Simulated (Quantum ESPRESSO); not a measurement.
**TaSeS: equation of state with PBEsol**

Crystal: TaSeS.

```
Ta Se S
1.0
     3.43333    0.00000    0.00000
    -1.71666    2.97335    0.00000
     0.00000    0.00000    6.39995
Ta Se S
1 1 1
Cartesian
  0.0000 0.0000 0.0678
  1.7167 0.9911 4.7610
  0.0000 1.9822 1.5712
```

The cell comes from a database or a generator and needn't be the stable form of this composition.

```yaml
Program: Quantum ESPRESSO 7.5
Task: equation of state
Functional: PBEsol
Potentials_or_basis: GBRV 1.5 PBEsol
Cutoff: 762 eV
Density_cutoff: 6095 eV
k_mesh: 9 × 9 × 4
Occupations: fermi-dirac, width 0.05 eV
Spin: no spin polarisation
```

- Equilibrium volume: 20.94 Å³/atom
- Bulk modulus at fixed shape and positions: 122 GPa
- Pressure derivative of the bulk modulus: 4.2

Energy against volume, from the lowest point:
```csv
volume (Å³/atom),energy (meV/atom)
20.471,4.15
20.907,0.00
21.342,2.79
21.778,11.81
22.213,26.43
22.649,46.06
23.085,70.18
```

All runs of the series together: 3.9 min on 2 threads of Arm Neoverse V2, on a shared host.

Caveat: the cell was scaled at fixed shape and fractional positions, which overstates the stiffness of a crystal with free parameters, most of all of layers and chains; this functional lacks dispersion, which binds the layers, so the pressure and a relaxed spacing across them are unreliable. The run has no spin-orbit coupling, so splittings on Ta are missing.
